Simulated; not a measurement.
## EuPtAs

The computed numbers are results of PBE, scalar-relativistic (collinear spin) in a plane-wave PAW code at 420 eV, 10×10×10 k-mesh, Gaussian smearing of 0.05 eV. The datasets are the program's generated set soft_2.

```
As Eu Pt
1.0
    -2.11433    2.11433    7.55692
     2.11433   -2.11433    7.55692
     2.11433    2.11433   -7.55692
As Eu Pt
2 2 2
Direct
  0.08106 0.08106 0.00000
  0.83106 0.33106 0.50000
  0.49971 0.49971 0.00000
  0.24971 0.74971 0.50000
  0.66631 0.16631 0.50000
  0.91631 0.91631 0.00000
```

The chain of runs began from a structure of the Materials Project database, expanded in volume; all values here are this work's own. Such entries can be computed or ordered models and not known phases.

Magnetic state: ferromagnetic, site spin moments Eu 6.68 μB.

The geometry was relaxed with PBE and stays fixed; the gap of the first row includes a band path, the others are on their meshes. A negative pressure means that the level wants a smaller cell.

```
level    k-mesh  gap (eV)  P (GPa)  largest spin moment (μB)  f electrons (Löwdin)  rough cost (core-min)
  PBE  10×10×10     metal      0.0                      6.68                  6.77                      –
```

Task: And under PBE with spin–orbit coupling, moments started along [001] (10×10×10): gap, the largest spin moment, pressure?

Result: Gap zero (metallic), pressure -0.5 GPa, largest spin moment 6.26 μB; cost roughly 13 core-minutes. On the Eu 4f shell the spin moment is 6.62 μB and the orbital moment 0.43 μB, opposed to it, 6.19 μB net (projected on atomic orbitals, along the moments' axis).

Task: What do the gap, the largest spin moment and the pressure become under r²SCAN (10×10×10, 500 eV)?

Result: Gap zero (metallic), pressure -1.5 GPa, largest spin moment 6.74 μB; cost roughly 5 core-minutes.

Task: Give the gap, the largest spin moment and the pressure for LDA (10×10×10).

Result: Gap zero (metallic), pressure -7.1 GPa, largest spin moment 6.66 μB.

Task: Give the gap, the largest spin moment and the pressure for PBEsol (10×10×10).

Result: Gap zero (metallic), pressure -4.4 GPa, largest spin moment 6.67 μB.

**Reading the ladder.**

To first order a pressure P at this geometry moves the equilibrium volume by ΔV/V ≈ P/B0, with B0 = 85 GPa from PBE's equation of state: PBE with spin–orbit coupling −0.48/84.7 = −0.6 %, about 22.4 Å³/atom; r²SCAN −1.50/84.7 = −1.8 %, about 22.1 Å³/atom; PBEsol −4.44/84.7 = −5.2 %, about 21.3 Å³/atom; LDA −7.09/84.7 = −8.4 %, about 20.6 Å³/atom (from 22.52). These are estimates, not relaxations, and those over 6 % overshoot where the cell shrinks, since it stiffens.

The pressures rise from LDA over PBEsol to PBE. The gradient terms favour an uneven density and so weaken the binding; PBEsol's are smaller than PBE's, and LDA has none.

Site moments are integrated over atomic spheres, and over Gaussian weights of 0.5 Å with spin–orbit coupling, which catches less, so rows with and without it don't compare exactly; the coupling itself also lowers spin moments.

Without a U the 4f levels of Eu lie too near the Fermi level, so their share of the states there, and what hangs on it, is overstated. The run wasn't fully tested for a lower electronic state.

Levels after the first row that show no cost went on from its state.

Pressures are a third of the stress tensor's trace; costs are rough, on shared cores (AMD EPYC 9R45 96-Core Processor (Zen 5)).
